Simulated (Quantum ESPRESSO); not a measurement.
SnS2:

```
Sn S
1.0
     3.67585    0.00000    0.00000
    -1.83792    3.18338    0.00000
     0.00000    0.00000   12.33895
Sn S
2 4
Direct
  0.66667 0.33333 0.12501
  0.33333 0.66667 0.62501
  0.00000 0.00000 0.50659
  0.00000 0.00000 0.00659
  0.33333 0.66667 0.24340
  0.66667 0.33333 0.74340
```

Measurements of this composition are mostly on another form, of space group No. 164.

Base run:

* Program: Quantum ESPRESSO 7.5
* Functional: LDA
* Potentials or basis: GBRV 1.5 LDA
* Cutoff: 925 eV
* Density cutoff: 7401 eV
* k mesh: 8 × 8 × 3
* Occupations: fermi-dirac, width 0.05 eV
* Spin: no spin polarisation

Its results: band gap on the k mesh 1.21 eV, indirect (least direct gap 1.43 eV); pressure -2.3 GPa; largest force 0.053 eV/Å.

Task: The run is repeated on the same cell with these changes: functional from LDA to PBEsol; potentials or basis from GBRV 1.5 LDA to GBRV 1.5 PBEsol. What comes out?

Result: Band gap on the k mesh 1.32 eV, indirect (least direct gap 1.54 eV); pressure -0.7 GPa; largest force 0.048 eV/Å.

Caveats: some levels on the path didn't converge; spin-orbit coupling is left out, which moves the levels of the heavy elements; this functional lacks dispersion, which binds the layers, so the pressure and a relaxed spacing across them are unreliable (some runs).

Wall time of the runs with 6 atoms in the input: PBEsol band structure, 14 min; LDA band structure, 15 min. They ran on 2 MPI ranks of AMD EPYC 7571. This isn't a like-for-like benchmark. The hosts were shared, so the times are rough.
